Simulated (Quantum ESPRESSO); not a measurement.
KNbO3 under changes of volume

One of the cells (12.976 Å³/atom); the others are scaled copies at fixed shape and fractional positions:

```xyz
5
Lattice="3.9960 0.0000 0.0000 0.0000 3.9960 0.0000 0.0000 0.0000 4.0630" Properties=species:S:1:pos:R:3 pbc="T T T"
Nb    1.9980    1.9980    2.0315
K     0.0000    0.0000    0.0731
O     0.0000    1.9980    2.1940
O     1.9980    0.0000    2.1940
O     1.9980    1.9980    0.1788
```

Measurements of this composition are mostly on another form, of space group No. 38.

| Quantity | Value |
| --- | --- |
| Program | Quantum ESPRESSO 7.5 |
| Functional | PBE |
| Potentials or basis | SSSP 1.3 efficiency PBE |
| Cutoff | 816 eV |
| Density cutoff | 6531 eV |
| k mesh | 7 × 7 × 7 |
| Occupations | fermi-dirac, width 0.05 eV |
| Spin | no spin polarisation |

```csv
volume (Å³/atom),energy over the lowest point (meV/atom),pressure (GPa),gap on the mesh (eV),largest force (eV/Å)
12.197,?,?,?,?
12.457,28.15,11.7,1.75,0.805
12.716,12.26,7.3,1.71,0.481
12.976,3.11,3.4,1.66,0.212
13.235,0.00,-0.1,1.62,0.104
13.495,2.33,-3.3,1.58,0.368
13.754,9.52,-6.2,1.54,0.615
```

**Question.** What does the run at 12.197 Å³/atom give?

**Answer.** Energy over the lowest point 51.54 meV/atom; pressure 16.6 GPa; gap on the mesh 1.80 eV; largest force 1.153 eV/Å.

Worked out: A Birch-Murnaghan fit of order 3 (a polynomial in V^(-2/3)) to the other rows has its minimum at 13.25 Å³/atom with B0 = V·E''(V) = 170 GPa and B' = 4.5 at fixed shape and positions, which overstates the stiffness. It gives 51.64 meV/atom at 12.197 Å³/atom, against the run's 51.54, and -dE/dV = 17.0 GPa, against 16.6. A straight line through the other rows of the gap, of slope -2.13 eV per unit of ln V, extrapolates to 1.80 eV, against the run's 1.80.

Energies are extrapolated to zero smearing.

Caveats: an odd mesh through Γ misses points on the zone boundary, where band edges often lie; forces of over 1 eV/Å show positions far from the minimum, so gaps and moduli don't describe the material at rest (some runs). Spin-orbit coupling on Nb is left out.

Run times: 7 timed runs behind this (PBE single point; inputs of 5 atoms) needed 65 to 73 s of wall time each (median 70 s), on one thread of Intel Xeon Platinum 8559C (Emerald Rapids). Launch command: `OMP_NUM_THREADS=1 pw.x -in pw.in > pw.out`. The hosts were shared with other jobs, which can slow a run.
